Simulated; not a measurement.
**MnPt₃: iterations to self-consistency**

Level of theory: DFT r2SCAN, scalar-relativistic, plane waves, PAW.

```cif
data_structure
_symmetry_space_group_name_H-M 'P 1'
_symmetry_Int_Tables_number 1
_cell_length_a 3.8970
_cell_length_b 3.8970
_cell_length_c 3.8970
_cell_angle_alpha 90.000
_cell_angle_beta 90.000
_cell_angle_gamma 90.000
_cell_volume 59.18
loop_
_atom_site_label
_atom_site_type_symbol
_atom_site_fract_x
_atom_site_fract_y
_atom_site_fract_z
_atom_site_occupancy
Mn1 Mn 0.00000 0.00000 0.00000 1
Pt1 Pt 0.00000 0.50000 0.50000 1
Pt2 Pt 0.50000 0.00000 0.50000 1
Pt3 Pt 0.50000 0.50000 0.00000 1
```

```
plane-wave cutoff                               : 500 eV
Γ-centred k-mesh                                : 12×12×12
occupation rule                                 : Gaussian smearing, 0.1 eV
list of starting moments (μB, in atom order)    : 4.44 0.21 0.21 0.21
check for lower electronic states after the SCF : off
```

Each run starts from superposed atomic densities and uses the program's default quasi-Newton mixer with a history of 8 with its automatic preconditioner, at most 120 iterations and the default threshold on the density residual; only the mixing step differs.

```tsv
mixing step	iterations	converged	density residual (eV) at iterations 1, 3, 5
0.02	52	yes	12 2.1 0.59
0.1	32	yes	12 0.85 0.025
0.4	17	yes	12 0.31 0.0036
0.8	15	yes	12 1.5 0.00044
1	15	yes	12 2.5 0.0014
```

Cost: 5 runs of about 4.2 core-minutes in all, on AMD EPYC 9R45 (Zen 5) (shared hosts).